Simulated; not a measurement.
Crystal: ZrB.

```
CELL_PARAMETERS angstrom
0.00000 2.32500 2.32500
2.32500 0.00000 2.32500
2.32500 2.32500 0.00000
ATOMIC_POSITIONS crystal
Zr 0.00000 0.00000 0.00000
B 0.50000 0.50000 0.50000
```

Base run:

| Property | Result |
| --- | --- |
| Program | unnamed code |
| Functional | PBEsol |
| Potentials or basis | all-electron LAPW, scalar-relativistic |
| Cutoff | 245 eV (chosen from the basis error) |
| Basis error allowed | 0.001 eV/atom |
| k mesh | 10 × 10 × 10 |
| Occupations | fermi-dirac, width 0.05 eV |
| Spin | no spin polarisation |

Its results: pressure 29.2 GPa.

Question: The run is repeated on the same cell with these changes: functional from PBEsol to r2SCAN. What comes out?

Answer: Pressure 36.5 GPa.

Caveats: the pressure on the cell as given is tens of GPa.

Timing: of two timed runs behind this (inputs of 2 atoms), the shorter took 12 s of wall time and the longer 13 s, on one thread of Arm Neoverse V1. The hosts were shared with other jobs. The program was a development build.
